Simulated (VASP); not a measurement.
SnAs, 2 atoms in the cell. It takes space group Fm-3m (No. 225, cubic). Conventional cell: a = 5.681 Å, b = 5.681 Å, c = 5.681 Å, α = 90.00°, β = 90.00°, γ = 90.00°. Around Sn (site symmetry m-3m) lie 6 As at 2.84 Å. As (site symmetry m-3m) is surrounded by 6 Sn at 2.84 Å. 

| Property | Result |
| --- | --- |
| Program | VASP 6.6.1 |
| Task | electric field gradients |
| Functional | r2SCAN |
| Potentials or basis | VASP PAW PBE potentials, release 64 (Sn_d, As) |
| Cutoff | 520 eV |
| k mesh | 11 × 11 × 11 |
| Occupations | fermi-dirac, width 0.05 eV |
| Spin | no spin polarisation |
| Dipole correction | no |
| Further INCAR settings | ALGO = Normal; EDIFF = 1e-08; NBANDS = 16 |

Potentials or basis: VASP PAW PBE potentials, release 64 (Sn_d, As).

Run with:

```bash
$ cat potpaw_PBE.64/Sn_d/POTCAR potpaw_PBE.64/As/POTCAR > POTCAR
$ cp INCAR.step1 INCAR
$ mpirun -np 1 vasp_std > vasp.out
$ cp INCAR.step2 INCAR
$ mpirun -np 1 vasp_std > vasp.out
```

Hardware: 1 thread of Intel(R) Xeon(R) Platinum 8488C (Sapphire Rapids), with other jobs on the host.

Problem. How long does it take, and how much memory?

Solution. Run time: 2.3 min on 1 thread of Intel(R) Xeon(R) Platinum 8488C (Sapphire Rapids), with other jobs on the host, peak memory 0.19 GiB. Counts: scf iterations 13, k points 56.
